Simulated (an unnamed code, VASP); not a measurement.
**SiRu: VASP beside the unnamed code**

File INCAR:

```
  PREC = Accurate
  ENCUT = 600
  EDIFF = 1E-6
  ISMEAR = -1
  SIGMA = 0.15
  LREAL = F
  LASPH = T
  NELM = 100
  ALGO = Fast
  ISIF = 3
  LWAVE = F
  LCHARG = F
  GGA = PS
  IBRION = 2
  NSW = 80
  EDIFFG = -0.001
```

File KPOINTS:

```
Automatic mesh
0
Gamma
  16 16 16
```

Contents of POSCAR:

```
SiRu
1.0
    2.9095084481      0.0000000000      0.0000000000
    0.0000000000      2.9095084481      0.0000000000
    0.0000000000      0.0000000000      2.9095084481
Si Ru
1 1
Direct
    0.5000000000      0.5000000000      0.5000000000
    0.0000000000      0.0000000000      0.0000000000
```

Input for the unnamed code:

```yaml
crystal:
  lattice:
    - [2.9095084481, 0.0, 0.0]
    - [0.0, 2.9095084481, 0.0]
    - [0.0, 0.0, 2.9095084481]
  atoms:
    - { symbol: Si, position: [0.5, 0.5, 0.5] }
    - { symbol: Ru, position: [0.0, 0.0, 0.0] }
basis:
  ecutwfc: 420
kpoints:
  mp_grid: { grid: [16, 16, 16] }
hamiltonian:
  xc: pbesol
scf:
  occupations: { method: fermi_dirac, width: 0.15 }
output:
  forces: true
  stress: true
  eigenvalues: true
relax:
  adjacent_minimum: "off"
  f_tol: 0.001
  max_steps: 60
  cell: { stress_tol: 0.01 }
```

Alike in both runs: task relaxation of cell and atoms; functional PBEsol; k mesh 16 × 16 × 16; occupations fermi-dirac, width 0.15 eV; no spin polarisation.

|  | VASP | unnamed code |
| --- | --- | --- |
| version | VASP 6.6.1 | unnamed code |
| potentials or method | VASP PAW PBE potentials, release 64 (Si, Ru_pv) | scalar-relativistic, plane waves, PAW |
| plane-wave cutoff (eV) | 600 | 420 |
| valence electrons in the cell | 18 | 20 |

```tsv
	VASP	unnamed code	unnamed code less VASP
gap on the k mesh at the Fermi level, each at its own relaxed structure (eV)	none	none	-
relaxed volume (Å³/atom)	12.33	12.33	-0.008
relaxed cell length with the largest relative difference (Å)	2.911	2.910	-0.0006
```

A gap of «none» marks a metal or a gap that the smearing closes. The two sets of potentials don't hold the same shells in valence.

Caveats: the PAW data sets were made with another functional, which shifts forces and pressure a little (VASP).

How long it took:

- unnamed code: 16 s of wall time on 1 thread of an Intel Xeon Platinum 8375C (Ice Lake), started by `dft run input.yaml --threads 1 --pin off --max-ram 2560MiB --backend cpu --events-out ev --progress --plain --runs-dir out`.

Each time is that of a single run on a shared host, so it is rough. The unnamed code's time covers its whole relaxation, of 4 steps. The unnamed code was a development build. These times show the scale of the cost.
